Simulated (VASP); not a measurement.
Crystal: MgH2O2 (Brucite).

```
Mg O H
1.0
     3.14200    0.00000    0.00000
    -1.57100    2.72105    0.00000
     0.00000    0.00000    4.76600
Mg O H
1 2 2
Direct
  0.00000 0.00000 0.00000
  0.66667 0.33333 0.77840
  0.33333 0.66667 0.22160
  0.66667 0.33333 0.56970
  0.33333 0.66667 0.43030
```

```yaml
Program: VASP 6.6.1
Task: single point
Functional: PBE
Potentials_or_basis: VASP PAW PBE potentials, release 64 (Mg, O, H)
Cutoff: 520 eV
k_mesh: 10 × 10 × 6
Occupations: fermi-dirac, width 0.05 eV
Spin: no spin polarisation
```

On this cell: pressure -1.3 GPa; largest force 1.057 eV/Å; band gap on the k mesh 4.21 eV, direct.

The same run follows on a disturbed copy (atoms moved at random, drawn with an rms of 0.05 Å):

```
CELL_PARAMETERS angstrom
3.14200 0.00000 0.00000
-1.57100 2.72105 0.00000
0.00000 0.00000 4.76600
ATOMIC_POSITIONS crystal
Mg 0.99649 0.99759 0.99890
O 0.67195 0.32533 0.78066
O 0.33012 0.67607 0.21469
H 0.67705 0.34879 0.55412
H 0.32617 0.64751 0.43813
```

Task: What does the disturbed cell give?

Result: The energy moves by +79.2 meV/atom; pressure -6.9 GPa; largest force 3.709 eV/Å; band gap on the k mesh 3.73 eV, direct.

Forces in eV/Å, atoms in the order of the input:
```
Mg   0.067  0.053 -0.103
O   -0.245  0.337 -3.686
O    0.215 -0.422  3.452
H    0.087 -0.323  3.558
H   -0.125  0.355 -3.221
```

Stress tensor (GPa, compression positive):
```
  4.46  -0.36   0.24
 -0.36   2.81   1.63
  0.24   1.63 -27.89
```

Caveats: forces of over 1 eV/Å show positions far from the minimum, so gaps and moduli don't describe the material at rest (some runs).

A k mesh can miss the band edges.

Timing: of two timed runs behind this (PBE single point; inputs of 5 atoms), the shorter took 27 s of wall time and the longer 90 s, on one MPI rank of AMD EPYC 9R45 (Zen 5). Launch command: `mpirun -np 1 vasp_std > vasp.out`. The hosts were shared with other jobs.
